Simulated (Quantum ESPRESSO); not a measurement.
The system is MnRh.

```
CELL_PARAMETERS angstrom
3.04400 0.00000 0.00000
0.00000 3.04400 0.00000
0.00000 0.00000 3.04400
ATOMIC_POSITIONS crystal
Rh 0.50000 0.50000 0.50000
Mn 0.00000 0.00000 0.00000
```

Below is the output of Quantum ESPRESSO 7.5 for this cell. Logs are shortened: lines on timing, memory, paths and dates and some standing lists are left out, and cuts for length are marked.

```text
This program is part of the open-source Quantum ESPRESSO suite
     for quantum simulation of materials; please cite
[... 6 lines left out ...]
     using ibrav=0 with symmetry is DISCOURAGED, use correct ibrav instead

     K-points division:     npool     =       2
     Subspace diagonalization in iterative solution of the eigenvalue problem:
     a serial algorithm will be used

     G-vector sticks info
     --------------------
     sticks:   dense  smooth     PW     G-vecs:    dense   smooth      PW
     Sum         949     481    145                21975     7809    1357

     Using Slab Decomposition

     bravais-lattice index     =            0
     lattice parameter (alat)  =       5.7523  a.u.
     unit-cell volume          =     190.3402 (a.u.)^3
     number of atoms/cell      =            2
     number of atomic types    =            2
     number of electrons       =        30.00
     number of Kohn-Sham states=           22
     kinetic-energy cutoff     =      45.0000  Ry
     charge density cutoff     =     360.0000  Ry
     scf convergence threshold =      4.0E-10
     mixing beta               =       0.5000
     number of iterations used =            8  plain     mixing
     Exchange-correlation= SLA  PW   PSX  PSC
                           (   1   4  10   8   0   0   0)

     celldm(1)=   5.752326  celldm(2)=   0.000000  celldm(3)=   0.000000
     celldm(4)=   0.000000  celldm(5)=   0.000000  celldm(6)=   0.000000

     crystal axes: (cart. coord. in units of alat)
               a(1) = (   1.000000   0.000000   0.000000 )
               a(2) = (   0.000000   1.000000   0.000000 )
               a(3) = (   0.000000   0.000000   1.000000 )

     reciprocal axes: (cart. coord. in units 2 pi/alat)
               b(1) = (  1.000000  0.000000  0.000000 )
               b(2) = (  0.000000  1.000000  0.000000 )
               b(3) = (  0.000000  0.000000  1.000000 )

     PseudoPot. # 1 for Rh read from file:
     rh_pbesol_v1.4.uspp.F.UPF
     Pseudo is Ultrasoft + core correction, Zval = 15.0
     Generated by new atomic code, or converted to UPF format
     Using radial grid of  969 points,  7 beta functions with:
[... 34 lines left out ...]
         2        Mn     tau(   2) = (   0.0000000   0.0000000   0.0000000  )

     number of k points=    35  Fermi-Dirac smearing, width (Ry)=  0.0037
                       cart. coord. in units 2pi/alat
        k(    1) = (   0.0000000   0.0000000   0.0000000), wk =   0.0027435
        k(    2) = (   0.0000000   0.0000000   0.1111111), wk =   0.0164609
        k(    3) = (   0.0000000   0.0000000   0.2222222), wk =   0.0164609
        k(    4) = (   0.0000000   0.0000000   0.3333333), wk =   0.0164609
        k(    5) = (   0.0000000   0.0000000   0.4444444), wk =   0.0164609
        k(    6) = (   0.0000000   0.1111111   0.1111111), wk =   0.0329218
[... 27 lines left out ...]
        k(   34) = (   0.3333333   0.4444444   0.4444444), wk =   0.0658436
        k(   35) = (   0.4444444   0.4444444   0.4444444), wk =   0.0219479

     Dense  grid:    21975 G-vectors     FFT dimensions: (  36,  36,  36)

     Smooth grid:     7809 G-vectors     FFT dimensions: (  25,  25,  25)

     Check: negative core charge=   -0.000011

     Initial potential from superposition of free atoms

     starting charge      28.9998, renormalised to      30.0000

     negative rho (up, down):  5.511E-02 0.000E+00
     Starting wfcs are   25 randomized atomic wfcs

     Self-consistent Calculation

     iteration #  1     ecut=    45.00 Ry     beta= 0.50
     Davidson diagonalization with overlap
     ethr =  1.00E-02,  avg # of iterations =  3.4

     negative rho (up, down):  5.582E-02 0.000E+00
[... 94 lines left out ...]
     iteration # 12     ecut=    45.00 Ry     beta= 0.50
     Davidson diagonalization with overlap
     ethr =  1.40E-11,  avg # of iterations =  1.5

     negative rho (up, down):  5.647E-02 0.000E+00

     End of self-consistent calculation

          k = 0.0000 0.0000 0.0000 (   949 PWs)   bands (ev):

   -61.4464 -30.3131 -30.3131 -30.3131 -28.8121 -28.8121 -28.8121   9.9194
    12.7820  12.7820  15.4894  15.4894  15.4894  17.5534  17.5534  18.6378
    18.6378  18.6378  26.4050  26.4050  26.4050  33.7144
[... 201 lines left out ...]
   -61.4361 -30.3385 -30.3355 -30.3355 -28.9155 -28.9155 -28.9123  13.5265
    13.6416  13.6416  15.5289  15.5289  15.5439  17.4092  17.4092  18.0305
    18.0305  24.1820  25.5521  25.5521  26.1102  27.6814

     the Fermi energy is    17.5558 ev

!    total energy              =    -382.15815109 Ry
     estimated scf accuracy    <          4.0E-10 Ry
     smearing contrib. (-TS)   =      -0.00414510 Ry
     internal energy E=F+TS    =    -382.15400599 Ry

     The total energy is F=E-TS. E is the sum of the following terms:
     one-electron contribution =    -122.51470149 Ry
     hartree contribution      =      80.85486646 Ry
     xc contribution           =     -55.79977772 Ry
     ewald contribution        =    -284.69439323 Ry

     convergence has been achieved in  12 iterations

     negative rho (up, down):  5.647E-02 0.000E+00

     Forces acting on atoms (cartesian axes, Ry/au):

     atom    1 type  1   force =     0.00000000    0.00000000    0.00000000
     atom    2 type  2   force =     0.00000000    0.00000000    0.00000000

     Total force =     0.000000     Total SCF correction =     0.000000

     Computing stress (Cartesian axis) and pressure

     negative rho (up, down):  5.647E-02 0.000E+00
          total   stress  (Ry/bohr**3)                   (kbar)     P=     -275.36
  -0.00187188   0.00000000   0.00000000         -275.36        0.00        0.00
   0.00000000  -0.00187188   0.00000000            0.00     -275.36        0.00
   0.00000000   0.00000000  -0.00187188            0.00        0.00     -275.36

=------------------------------------------------------------------------------=
   JOB DONE.
=------------------------------------------------------------------------------=
```

Task: Write the input and the command behind it.

Result: Single point with PBEsol, no spin polarisation. The files as run (others can give the same):

pw.in
```
&CONTROL
  calculation = 'scf'
  prefix = 'pwscf'
  outdir = './tmp'
  pseudo_dir = './pseudo'
  tprnfor = .true.
  tstress = .true.
  disk_io = 'nowf'
/
&SYSTEM
  ibrav = 0
  nat = 2
  ntyp = 2
  ecutwfc = 45
  ecutrho = 360
  nbnd = 22
  occupations = 'smearing'
  smearing = 'fd'
  degauss = 0.00367493
/
&ELECTRONS
  conv_thr = 4d-10
  electron_maxstep = 120
  mixing_beta = 0.5
/
ATOMIC_SPECIES
Rh   102.9055 rh_pbesol_v1.4.uspp.F.UPF
Mn    54.9380 mn_pbesol_v1.5.uspp.F.UPF
CELL_PARAMETERS angstrom
   3.0440000000    0.0000000000    0.0000000000
   0.0000000000    3.0440000000    0.0000000000
   0.0000000000    0.0000000000    3.0440000000
ATOMIC_POSITIONS angstrom
Rh     1.5220000000    1.5220000000    1.5220000000
Mn     0.0000000000    0.0000000000    0.0000000000
K_POINTS automatic
9 9 9 0 0 0
```

Potentials or basis: GBRV 1.5 PBEsol.
The run is started by
```bash
$ OMP_NUM_THREADS=1 mpirun -n 2 pw.x -nk 2 -in pw.in > pw.out
```

Timing: the PBEsol single point behind this (2 atoms in its input) took 9.3 s on 2 MPI ranks of Arm Neoverse V1. The host was shared, so the time is rough.
